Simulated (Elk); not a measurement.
ZnSe (Stilleite):

```xyz
2
Lattice="0.0000 2.8338 2.8338 2.8338 0.0000 2.8338 2.8338 2.8338 0.0000" Properties=species:S:1:pos:R:3 pbc="T T T"
Se    4.2507    4.2507    4.2507
Zn    0.0000    0.0000    0.0000
```

Base run:

| Item | Value |
| --- | --- |
| Program | Elk 11.2.3 (patched build) |
| Functional | PBEsol |
| Potentials or basis | APW+lo |
| rgkmax | 8 |
| k mesh | 8 × 8 × 8 |
| Occupations | fermi-dirac, width 0.05 eV |
| Spin | no spin polarisation |

Its results: band gap on the k mesh 1.16 eV, direct.

The run is repeated on the same cell with these changes: functional from PBEsol to TB-mBJ; muffin-tin radii from Se 2.21, Zn 2.21 bohr to Zn 2.17, Se 2.17 bohr. What comes out?

Band gap on the k mesh 2.85 eV, direct.

Caveats: this is a model potential without an energy functional, so only levels have meaning (some runs).

Not every run made on this cell is shown here.

Wall-clock times with 2 atoms in the input: PBEsol band structure, 16 s on 4 threads; TB-mBJ band structure, 2.4 min on 2 threads. They ran on Arm Neoverse V2. Launch command of the longer: `OMP_NUM_THREADS=2 elk`. This isn't a like-for-like benchmark. The hosts were shared, so the times are rough.
